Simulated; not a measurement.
# TaCuN2: the effect of Hubbard term

Crystal: TaCuN2.

```
Ta Cu N
1.0
     1.56800    0.90529    5.81267
    -1.56800    0.90529    5.81267
     0.00000   -1.81057    5.81267
Ta Cu N
1 1 2
Direct
  0.50000 0.50000 0.50000
  0.00000 0.00000 0.00000
  0.88100 0.88100 0.88100
  0.11900 0.11900 0.11900
```

Alike in all runs:

| Item | Value |
| --- | --- |
| Program | unnamed code |
| Task | density of states |
| Functional | PBEsol |
| Potentials or basis | all-electron LAPW, scalar-relativistic |
| Cutoff | 414 eV (chosen from the basis error) |
| Basis error allowed | 0.002 eV/atom |
| k mesh | 10 × 10 × 10 |
| Occupations | fermi-dirac, width 0.05 eV |
| Spin | no spin polarisation |

```tsv
Hubbard term	gap on the mesh (eV)	pressure (GPa)	largest force (eV/Å)
none	0.94	17.3	6.38
Cu d U = 2 eV, Ta d U = 2 eV	1.08	19.2	6.30
Cu d U = 4 eV, Ta d U = 4 eV	?	?	?
Cu d U = 6 eV, Ta d U = 6 eV	1.32	23.6	6.15
Cu d U = 8 eV, Ta d U = 8 eV	1.43	26.2	6.10
```

Task: What does the run with Hubbard term Cu d U = 4 eV, Ta d U = 4 eV give?

Result: gap on the mesh 1.20 eV; pressure 21.3 GPa; largest force 6.22 eV/Å.

Worked out: A straight line through the other rows of the gap on the mesh, of slope 0.061 eV per eV, gives 1.19 eV, against the run's 1.20. A parabola through the other rows of the pressure, of slope 1.11 GPa per eV there, gives 21.3 GPa, against the run's 21.3. A parabola through the other rows of the largest force, of slope -0.0355 eV/Å per eV there, gives 6.22 eV/Å, against the run's 6.22.

Caveats: spin-orbit coupling is left out, which moves the levels of the heavy elements; forces of over 1 eV/Å show positions far from the minimum, so gaps and moduli don't describe the material at rest; the density of states is complete only up to the lowest level of the last band computed; U is the effective U less J, on atomic orbitals that reach past the spheres (some runs).

A k mesh can miss the band edges.

Run times: 5 timed runs behind this (inputs of 4 atoms) took 78 s to 1.9 min of wall time each (median 1.8 min), on 2 threads of Arm Neoverse V1. Launch command: `dft run input.yaml --threads 2 --pin off --max-ram 8192MiB --backend cpu --events-out ev --progress --plain --runs-dir out`. The hosts were shared with other jobs. The program was a development build.
